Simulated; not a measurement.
Crystal: Ta2O5.

```
Ta O
1.0
     3.84141    0.00000    0.00000
     0.00000    3.86272    0.00000
    -1.81894    0.00000    6.52896
Ta O
2 5
Direct
  0.35047 0.00000 0.20869
  0.64953 0.00000 0.79131
  0.50000 0.00000 0.50000
  0.81024 0.00000 0.12938
  0.18976 0.00000 0.87062
  0.33788 0.50000 0.20167
  0.66212 0.50000 0.79833
```

The cell comes from a database or a generator and needn't be the stable form of this composition.

* Program: an electronic-structure code
* Task: relaxation of cell and atoms
* Functional: BLYP
* Potentials or basis: built-in PAW
* Cutoff: 420 eV (not typed: the program's choice for these potentials)
* k mesh: 7 × 7 × 4
* Occupations: fermi-dirac, width 0.05 eV
* Spin: no spin polarisation

At the start: volume 13.84 Å³/atom.

**Question.** Where does the relaxation end?

**Answer.** It ends after 10 steps and the volume is 14.41 Å³/atom (+4.1 %); space group Cmmm (No. 65, to 0.05 Å).

Step by step:
```csv
step,energy change (eV),largest force (eV/Å),volume (Å³)
1,0.0000,0.1241,96.88
2,-0.0828,0.0329,101.24
3,-0.0877,0.0182,100.72
4,-0.0882,0.0117,100.67
5,-0.0884,0.0015,100.68
6,-0.1101,0.0019,100.68
7,-0.1094,0.0062,100.89
8,-0.1096,0.0061,100.86
9,-0.1097,0.0003,100.86
10,-0.1105,0.0001,100.86
```

Final structure:
```
CELL_PARAMETERS angstrom
3.88742 0.00000 -0.02805
0.00000 3.90997 0.00000
-1.88840 0.00000 6.64902
ATOMIC_POSITIONS crystal
Ta 0.35486 0.00000 0.21014
Ta 0.64514 0.00000 0.78986
O 0.50000 0.00000 0.50000
O 0.81484 0.00000 0.13020
O 0.18516 0.00000 0.86980
O 0.35194 0.50000 0.20529
O 0.64806 0.50000 0.79471
```

Caveat: the plane-wave basis is chosen anew once the cell has moved, so the energies of steps on either side of that aren't comparable; the pressure holds a Pulay correction of +0.7 GPa for the finite cutoff; the PAW data sets come from PBE, with cores solved anew for the run's functional, which leaves a small shift of forces and pressure.

The BLYP cell relaxation behind this (7 atoms in its input) took 48 s (wall time) on 4 threads of Arm Neoverse V1, with a peak memory of 0.52 GiB. Command: `dft run input.yaml --threads 4 --pin off --max-ram 11264MiB --backend cpu --events-out ev --progress --plain --runs-dir out`. The host was shared, and the program was a development build.
